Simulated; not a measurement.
## KAlH4, one structure, two calculations

Cell: a COD entry (perhaps calculated rather than measured), ions relaxed with PBE at fixed cell.

Space group Pnma (No. 62); a = 9.0090, b = 5.7670, c = 7.3990 Å.

| site | Wyckoff | site symmetry | x | y | z |
| --- | --- | --- | --- | --- | --- |
| K | 4c | .m. | 0.1784 | 0.2500 | 0.1611 |
| Al | 4c | .m. | 0.5658 | 0.2500 | 0.8203 |
| H9 | 8d | 1 | 0.4203 | 0.9793 | 0.3099 |
| H17 | 4c | .m. | 0.7038 | 0.2500 | 0.9633 |
| H21 | 4c | .m. | 0.4043 | 0.2500 | 0.9201 |

One atom of each set is listed.

First run. Computed with an electronic-structure code: DFT, PBE, plane waves and PAW, scalar-relativistic, 420 eV cutoff, Γ-centred 3×5×4 k-points, Fermi–Dirac smearing 0.02 eV.

| site | V_zz (10²¹ V/m²) | η |
| --- | --- | --- |
| K | 0.56 | 0.75 |
| Al | -0.49 | 0.48 |
| H9 | 0.83 | 0.04 |
| H17 | 0.88 | 0.03 |
| H21 | 0.97 | 0.01 |

Second run. The same atoms and settings, except that the functional is r2SCAN and the cutoff is 500 eV.

Question: Given the first result, estimate the second.

Answer: 

| site | V_zz | η | change of V_zz |
| --- | --- | --- | --- |
| K | 0.62 | 0.79 | +0.06 |
| Al | -0.47 | 0.46 | +0.02 |
| H9 | 0.83 | 0.04 | 0.00 |
| H17 | 0.87 | 0.03 | -0.01 |
| H21 | 0.97 | 0.00 | 0.00 |

The largest change of V_zz is on K, from 0.56 to 0.62. In per cent, |V_zz| changes by +12 on K, 0 on H (all sites that start above 0.5).

For the second run: With these PAW files V_zz is typically within 2 to 3 % of all-electron values, but misses above 10 % occur on Al.

Timing: of two timed runs behind this (inputs of 24 atoms), the shorter took 60 s of wall time and the longer 83 s, on one thread of Arm Neoverse V1. Launch command: `dft run input.yaml --threads 1 --pin off --max-ram 2560MiB --backend cpu --events-out ev --progress --plain --runs-dir out`. The hosts were shared, so the times are rough. The program was a development build.
